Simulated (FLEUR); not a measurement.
# SbAs (R-3m) in FLEUR: a series of runs

The runs below take SbAs through single point, with PBE.

All numbers are computed with FLEUR MaX-R8.1 (later development tree); they aren't measurements. Logs are shortened: lines on timing, memory, paths and dates and some standing lists are left out, and cuts for length are marked.

### 1 Starting point

It takes space group R-3m (No. 166, trigonal). The conventional cell has a = 4.025 Å, b = 4.025 Å, c = 10.837 Å, α = 90.00°, β = 90.00°, γ = 120.00°. Around Sb (site symmetry -3m) lie 6 As at 2.94 Å. As (site symmetry -3m) has 6 Sb at 2.94 Å as nearest neighbours.

Measurements of this composition are mostly on another form, of space group No. 160.

### 2 Single point, PBE

inp.xml reads:

```xml
<?xml version="1.0" encoding="UTF-8" standalone="no"?>
<fleurInput fleurInputVersion="0.39">
   <comment>
      SbAs                                                                                                
   </comment>
   <calculationSetup>
      <cutoffs Kmax="3.8" Gmax="11.8" GmaxXC="11.8" numbands="0"/>
      <scfLoop itmax="60" minDistance="0.00001" maxIterBroyd="15" imix="Anderson" alpha="0.05" precondParam="0.0" spinf="2.0" sdNocoIR="T"/>
      <coreElectrons ctail="T" frcor="F" kcrel="0" coretail_lmax="0"/>
      <xcFunctional name="pbe" relativisticCorrections="F"/>
      <magnetism jspins="1"/>
      <soc l_soc="F" theta="0.0" phi="0.0" spav="F"/>
      <expertModes spex="0" secvar="F"/>
      <geometryOptimization l_f="T" forcealpha="1.0" forcemix="BFGS" epsdisp="0.0005" epsforce="0.0002"/>
      <ldaU l_linMix="F" mixParam="0.05" spinf="1.0"/>
   </calculationSetup>
   <cell>
      <bzIntegration valenceElectrons="42.0" mode="hist" fermiSmearingEnergy="0.00183747">
         <kPointListSelection listName="default-1"/>
         <!-- k-points included here -->
         <xi:include xmlns:xi="http://www.w3.org/2001/XInclude" href="kpts.xml"> </xi:include>
      </bzIntegration>
      <!-- symmetry operations included here -->
      <xi:include xmlns:xi="http://www.w3.org/2001/XInclude" href="sym.xml"> </xi:include>
      <bulkLattice scale="1.0">
         <bravaisMatrix>
            <row-1>    3.8035462572886498     2.1959784554992163     6.8263206707004089</row-1>
            <row-2>   -3.8035462572886498     2.1959784554992163     6.8263206707004089</row-2>
            <row-3>    0.0000000000000000    -4.3919569109984327     6.8263206707004089</row-3>
         </bravaisMatrix>
      </bulkLattice>
   </cell>
   <atomSpecies>
      <species name="Antimony (Sb)" element="Sb" atomicNumber="51">
         <mtSphere radius="2.57" gridPoints="877" logIncrement="0.015"/>
         <atomicCutoffs lmax="11" lnonsphr="8"/>
         <electronConfig flipSpins="F">
            <coreConfig>(1s1/2) (2s1/2) (2p1/2) (2p3/2) (3s1/2) (3p1/2) (3p3/2) (4s1/2) (3d3/2) (3d5/2)</coreConfig>
            <valenceConfig>(4p1/2) (4p3/2) (5s1/2) (4d3/2) (4d5/2) (5p1/2) (5p3/2)</valenceConfig>
            <stateOccupation state="(5p1/2)" spinUp="0.500000" spinDown="0.500000"/>
            <stateOccupation state="(5p3/2)" spinUp="1.000000" spinDown="1.000000"/>
         </electronConfig>
         <energyParameters s="5" p="5" d="5" f="4"/>
         <lo type="SCLO" l="1" n="4" eDeriv="0"/>
         <lo type="SCLO" l="1" n="4" eDeriv="1"/>
         <lo type="SCLO" l="2" n="4" eDeriv="0"/>
         <lo type="SCLO" l="2" n="4" eDeriv="1"/>
         <lo type="SCLO" l="0" n="5" eDeriv="2"/>
         <lo type="SCLO" l="3" n="4" eDeriv="2"/>
      </species>
      <species name="Arsenic (As)" element="As" atomicNumber="33">
         <mtSphere radius="2.43" gridPoints="827" logIncrement="0.015"/>
         <atomicCutoffs lmax="10" lnonsphr="8"/>
         <electronConfig flipSpins="F">
            <coreConfig>(1s1/2) (2s1/2) (2p1/2) (2p3/2) (3s1/2)</coreConfig>
            <valenceConfig>(3p1/2) (3p3/2) (4s1/2) (3d3/2) (3d5/2) (4p1/2) (4p3/2)</valenceConfig>
            <stateOccupation state="(4p1/2)" spinUp="0.500000" spinDown="0.500000"/>
            <stateOccupation state="(4p3/2)" spinUp="1.000000" spinDown="1.000000"/>
         </electronConfig>
         <energyParameters s="4" p="4" d="3" f="4"/>
         <lo type="SCLO" l="1" n="3" eDeriv="0"/>
         <lo type="SCLO" l="1" n="3" eDeriv="1"/>
         <lo type="HELO" l="2" n="4" eDeriv="0"/>
         <lo type="HELO" l="2" n="4" eDeriv="1"/>
         <lo type="SCLO" l="0" n="4" eDeriv="2"/>
         <lo type="SCLO" l="3" n="4" eDeriv="2"/>
      </species>
   </atomSpecies>
   <atomGroups>
      <atomGroup species="Antimony (Sb)">
         <relPos label="                   1">1.000/2.000 1.000/2.000 1.000/2.000</relPos>
         <force calculate="T" relaxXYZ="TTT"/>
      </atomGroup>
      <atomGroup species="Arsenic (As)">
         <relPos label="                   2">.0000000000 .0000000000 .0000000000</relPos>
         <force calculate="T" relaxXYZ="TTT"/>
      </atomGroup>
   </atomGroups>
   <output dos="F" band="F" slice="F">
      <checks vchk="F" cdinf="F"/>
      <bandDOS minEnergy="-.5*Htr" maxEnergy="0.5*Htr" sigma="0.015" storeEVData="T"/>
      <vacuumDOS vacdos="F" integ="F" star="F" nstars="0" locx1="0.0" locy1="0.0" locx2="0.0" locy2="0.0" nstm="0" tworkf="0.0"/>
      <unfoldingBand unfoldBand="F" supercellX="1" supercellY="1" supercellZ="1"/>
      <plotting iplot="0" polar="F">
         <plot TwoD="T" vec1="  1.0  0.0  0.0" vec2="  0.0  1.0  0.0" vec3="  0.0  0.0  1.0" zero="  0.0  0.0  0.0" file="plot"/>
      </plotting>
      <chargeDensitySlicing numkpt="0" minEigenval="0.0" maxEigenval="0.0" nnne="0" pallst="F"/>
      <specialOutput eonly="F"/>
      <moessbauerParams electricFieldGradient="T" isomerShift="T" coreHyperfine="T" valenceHyperfine="T"/>
      <magneticCircularDichroism mcd="F" energyLo="-10.0" energyUp="0.0"/>
   </output>
  <!-- We include the file relax.xml here to enable relaxations (see documentation) -->
  <xi:include xmlns:xi="http://www.w3.org/2001/XInclude" href="relax.xml"> <xi:fallback/> </xi:include>
</fleurInput>
```

crystal.txt reads:

```
SbAs
&input cartesian=F /
2.0127500000  1.1620617543  3.6123333333
-2.0127500000  1.1620617543  3.6123333333
0.0000000000  -2.3241235086  3.6123333333
1.8897261246
1.0 1.0 1.0

2
51 0.5000000000  0.5000000000  0.5000000000
33 0.0000000000  0.0000000000  0.0000000000

&kpt div1=8 div2=8 div3=8 gamma=T /
```

Potentials or basis: all-electron, FLAPW.

Launch:

```bash
inpgen -f crystal.txt -profile fastHighL
# inp.xml edited to the form shown
fleur_MPI
```

Output:

```text
Welcome to FLEUR        (www.flapw.de)
      MaX-Release 8.1          (www.max-centre.eu)

 ========== k-point set info ==========
 Selected k-point list: default-1
 k-point list type: mesh
 8 x 8 x 8
 Number of k points: 65

 ------------Calculation Setup---------------------------
 Number of MPI-tasks      :            1
 Number of PE/node        :            1
 Number of OMP-threads    :            1
 Most efficient MPI parallelization for:
           1           5          13          65
 Additional eigenvalue parallelization possible
 Number of basis functions:          414
 Approximate size of matrices (H+S) per k-point:         0.003 GB
 --------------------------------------------------------
 Iteration:     1   Distance:       5.03810423 me/bohr^3
 Iteration:     2   Distance:       4.61453945 me/bohr^3
 Iteration:     3   Distance:       2.41661619 me/bohr^3
 Iteration:     4   Distance:       1.15047514 me/bohr^3
 Iteration:     5   Distance:       0.74988060 me/bohr^3
 Iteration:     6   Distance:       0.09457452 me/bohr^3
 Iteration:     7   Distance:       0.08363211 me/bohr^3
 Iteration:     8   Distance:       0.02385459 me/bohr^3
 Iteration:     9   Distance:       0.00385212 me/bohr^3
 Iteration:    10   Distance:       0.00539158 me/bohr^3
 Iteration:    11   Distance:       0.00052243 me/bohr^3
 Iteration:    12   Distance:       0.00022643 me/bohr^3
 Iteration:    13   Distance:       0.00010650 me/bohr^3
 Iteration:    14   Distance:       0.00000967 me/bohr^3

 ********************************************************************
 Run finished successfully
 Stop message:
   Structural relaxation: Done
 ********************************************************************
```

out.xml (last iteration):

```text
<iteration numberForCurrentRun="   15" overallNumber="   15">
         <energyParameters units="Htr">
            <atomicEP atomType="1" spin="1" branch="5s" branchLowest="-5.05" branchHighest="0.57" value="-0.0992867423"/>
            <atomicEP atomType="1" spin="1" branch="5p" branchLowest="-3.32" branchHighest="1.22" value="0.1512698461"/>
            <atomicEP atomType="1" spin="1" branch="5d" branchLowest="-0.79" branchHighest="2.38" value="0.3699002719"/>
            <atomicEP atomType="1" spin="1" branch="4f" branchLowest="-9.99" branchHighest="1.70" value="0.5219360860"/>
            <loAtomicEP atomType="1" spin="1" branch="4p" branchLowest="-27.13" branchHighest="-3.32" value="-3.3293201060"/>
            <loAtomicEP atomType="1" spin="1" branch="4p" branchLowest="-27.13" branchHighest="-3.32" value="-3.3293201060"/>
            <loAtomicEP atomType="1" spin="1" branch="4d" branchLowest="-18.52" branchHighest="-0.79" value="-0.8107376479"/>
            <loAtomicEP atomType="1" spin="1" branch="4d" branchLowest="-18.52" branchHighest="-0.79" value="-0.8107376479"/>
            <loAtomicEP atomType="1" spin="1" branch="5s" branchLowest="-5.05" branchHighest="0.57" value="-0.0992867423"/>
            <loAtomicEP atomType="1" spin="1" branch="4f" branchLowest="-9.99" branchHighest="1.70" value="0.5219365868"/>
            <atomicEP atomType="2" spin="1" branch="4s" branchLowest="-6.55" branchHighest="0.41" value="-0.1362887100"/>
            <atomicEP atomType="2" spin="1" branch="4p" branchLowest="-4.47" branchHighest="1.03" value="0.1576299352"/>
            <atomicEP atomType="2" spin="1" branch="3d" branchLowest="-9.99" branchHighest="-1.04" value="-1.0382710729"/>
            <atomicEP atomType="2" spin="1" branch="4f" branchLowest="-9.99" branchHighest="2.96" value="0.5698516403"/>
            <loAtomicEP atomType="2" spin="1" branch="3p" branchLowest="-47.44" branchHighest="-4.47" value="-4.4680166130"/>
            <loAtomicEP atomType="2" spin="1" branch="3p" branchLowest="-47.44" branchHighest="-4.47" value="-4.4680166130"/>
            <heloAtomicEP atomType="2" spin="1" branch="4d" branchLowest="1.62" branchHighest="1.62" value="1.6241976199"/>
            <heloAtomicEP atomType="2" spin="1" branch="4d" branchLowest="1.62" branchHighest="1.62" value="1.6241976199"/>
            <loAtomicEP atomType="2" spin="1" branch="4s" branchLowest="-6.55" branchHighest="0.41" value="-0.1362887100"/>
            <loAtomicEP atomType="2" spin="1" branch="4f" branchLowest="-9.99" branchHighest="2.96" value="0.5698535250"/>
         </energyParameters>
         <eigenvalues>
            <eigenvaluesAt spin="1" ikpt="1" k_x="0.00000000" k_y="0.00000000" k_z="0.00000000">
                      -4.4659616171       -4.4651684332       -4.4651684332       -3.3195080903       -3.3193654232
                      -3.3193654232       -1.0492244285       -1.0490998862       -1.0490998862       -1.0484343419
                      -1.0484343419       -0.8134027471       -0.8132149317       -0.8132149317       -0.8131939208
                      -0.8131939208       -0.2282174088        0.0727284787        0.1725762088        0.2158584506
                       0.2158584506        0.3932332783        0.3932332783        0.4094177330        0.4385639788
                       0.4807919828        0.4807919828        0.5532922270        0.5532922270        0.5600781494
                       0.5998241588        1.0071556942        1.0071556942
            </eigenvaluesAt>
            <eigenvaluesAt spin="1" ikpt="2" k_x="0.00000000" k_y="0.00000000" k_z="0.12500000">
                      -4.4659615577       -4.4651685072       -4.4651684575       -3.3195079608       -3.3193656948
                      -3.3193654314       -1.0492233995       -1.0490952088       -1.0490951013       -1.0484357858
                      -1.0484274415       -0.8133788140       -0.8132227156       -0.8132093960       -0.8132018897
                      -0.8131656908       -0.2213477660        0.0491024440        0.1782612731        0.2156951477
[... 47 lines left out ...]
            <state n="1" l="0" j="0.5" energy="-430.1190649186" weight="1.0000000000"/>
            <state n="2" l="0" j="0.5" energy="-54.1740653153" weight="1.0000000000"/>
            <state n="2" l="1" j="0.5" energy="-48.3535103913" weight="1.0000000000"/>
            <state n="2" l="1" j="1.5" energy="-47.0096936573" weight="2.0000000000"/>
            <state n="3" l="0" j="0.5" energy="-6.5465949116" weight="1.0000000000"/>
         </coreStates>
         <allElectronCharges>
            <spinDependentCharge spin="1" total="84.0000000" interstitial="3.7683419" mtSpheres="80.2316581"/>
            <totalCharge value="83.9999999939"/>
         </allElectronCharges>
         <moessbauerParams unitsHFF="kG" unitsIS="e/bohr^3" unitsEFG="Htr/bohr^2">
            <coreIsomerShift atomType="1" isTotal="212647.22704">
               <shell n="1" l="0" isomerShift="184968.02313"/>
               <shell n="2" l="0" isomerShift="21849.02004"/>
               <shell n="2" l="1" isomerShift="550.51244"/>
               <shell n="3" l="0" isomerShift="4281.81696"/>
               <shell n="3" l="1" isomerShift="116.74591"/>
               <shell n="4" l="0" isomerShift="881.10855"/>
               <shell n="3" l="2" isomerShift="0.00002"/>
            </coreIsomerShift>
            <coreIsomerShift atomType="2" isTotal="35757.59319">
               <shell n="1" l="0" isomerShift="31973.89960"/>
               <shell n="2" l="0" isomerShift="3248.01364"/>
               <shell n="2" l="1" isomerShift="30.58354"/>
               <shell n="3" l="0" isomerShift="505.09640"/>
            </coreIsomerShift>
            <isomerShift atomType="1" nucleusRadius="0.0001171" averageDensity="212746.21107"/>
            <isomerShift atomType="2" nucleusRadius="0.0000996" averageDensity="35802.26344"/>
            <electricFieldGradient atomType="1" VXX="-0.14313" VYY="-0.14313" VZZ="0.28626" asymParam="0.00000">
            </electricFieldGradient>
            <electricFieldGradient atomType="2" VXX="-0.21596" VYY="-0.21596" VZZ="0.43192" asymParam="0.00000">
            </electricFieldGradient>
         </moessbauerParams>
         <totalEnergy                                    value="    -8744.6603977704" units="Htr">
            <sumOfEigenvalues                            value="    -5228.9694998793">
               <coreElectrons value="-5164.2290760038"/>
               <valenceElectrons value="-64.7404238754"/>
            </sumOfEigenvalues>
            <densityCoulombPotentialIntegral value="-14048.8945873192"/>
            <densityEffectivePotentialIntegral value="-14380.8079848019"/>
            <chargeDenXCDenIntegral value="-254.5684198195"/>
            <FockExchangeEnergyValence value="0.0000000000"/>
            <FockExchangeEnergyCore value="0.0000000000"/>
            <atomTypeDependentContributions atomType="1">
               <electronNucleiInteractionDifferentMTs value="7854.7961115561"/>
               <MadelungTerm value="-26.9338536830"/>
            </atomTypeDependentContributions>
            <atomTypeDependentContributions atomType="2">
               <electronNucleiInteractionDifferentMTs value="2721.1641954850"/>
               <MadelungTerm value="-14.5890084899"/>
            </atomTypeDependentContributions>
            <tkbTimesEntropy value="0.0002522258"/>
            <freeEnergy value="-8744.6606499962"/>
            <extrapolationTo0K value="-8744.6605238833"/>
         </totalEnergy>
         <totalForcesOnRepresentativeAtoms units="Htr/bohr">
            <forceTotal atomType="1" x="0.000000" y="0.000000" z="10.239481" F_x="0.00000000" F_y="0.00000000" F_z="0.00000000"/>
            <forceTotal atomType="2" x="0.000000" y="0.000000" z="0.000000" F_x="0.00000000" F_y="0.00000000" F_z="0.00000000"/>
         </totalForcesOnRepresentativeAtoms>
      </iteration>
```

It took 2 min on 1 thread of Arm Neoverse V2, shared host; peak memory 0.08 GiB.

What came out:

| Item | Value |
| --- | --- |
| Free energy | -237954.3385 eV |
| Band gap on the k mesh | none (metal or under the smearing width) |
| Valence electrons inside the program's atomic spheres | Sb 18.80; As 19.44 (radii Sb 2.57, As 2.43 bohr) |

Core levels (eV from the Fermi level):
```csv
atom,levels
1 Sb,"1s1/2 -30281.6, 2s1/2 -4603.2, 2p1/2 -4306.1, 2p3/2 -4054.3, 3s1/2 -899.2, 3p1/2 -777.8, 3p3/2 -731.3, 4s1/2 -144.5, 3d3/2 -517.0, 3d5/2 -507.4"
2 As,"1s1/2 -11711.3, 2s1/2 -1481.3, 2p1/2 -1322.9, 2p3/2 -1286.4, 3s1/2 -185.3"
```

(Continued in part 2 of 2.)
